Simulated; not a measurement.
## Choice of functional: YRh

```
Y Rh
1.0
     3.40700    0.00000    0.00000
     0.00000    3.40700    0.00000
     0.00000    0.00000    3.40700
Y Rh
1 1
Cartesian
  1.7035 1.7035 1.7035
  0.0000 0.0000 0.0000
```

Atom numbers follow the list: Y1, Rh2.

The cell is COD entry 2310893, as deposited and not checked against the literature; nothing was relaxed.

One fixed cell is solved with several functionals by frozen-core PAW, scalar-relativistically. A positive pressure means that the functional wants a larger cell.

The PAW files were made with PBE; their cores are remade for each functional.

Sampling and basis: a Γ-centred 11×11×11 k mesh, Fermi–Dirac smearing of 0.08 eV, cutoff 420 eV, no spin polarisation.

Cutoffs: PBE 420 eV, LDA 420 eV, PBEsol 420 eV, r²SCAN 500 eV.

```json
{"setting": "PBE", "P (GPa)": "2.67", "lowest level at Γ above −25 eV, from the valence-band top or, without a gap, the Fermi level (eV)": "-21.97"}
{"setting": "LDA", "P (GPa)": "-5.91", "lowest level at Γ above −25 eV, from the valence-band top or, without a gap, the Fermi level (eV)": "-21.85"}
{"setting": "PBEsol", "P (GPa)": "-2.45", "lowest level at Γ above −25 eV, from the valence-band top or, without a gap, the Fermi level (eV)": "-21.85"}
{"setting": "r²SCAN", "P (GPa)": "0.95", "lowest level at Γ above −25 eV, from the valence-band top or, without a gap, the Fermi level (eV)": "-22.92"}
```

Time and hardware: 4 timed runs behind this (inputs of 2 atoms) needed 3.9 to 12 s of wall time each, on one thread (processor not recorded). The program was a development build.
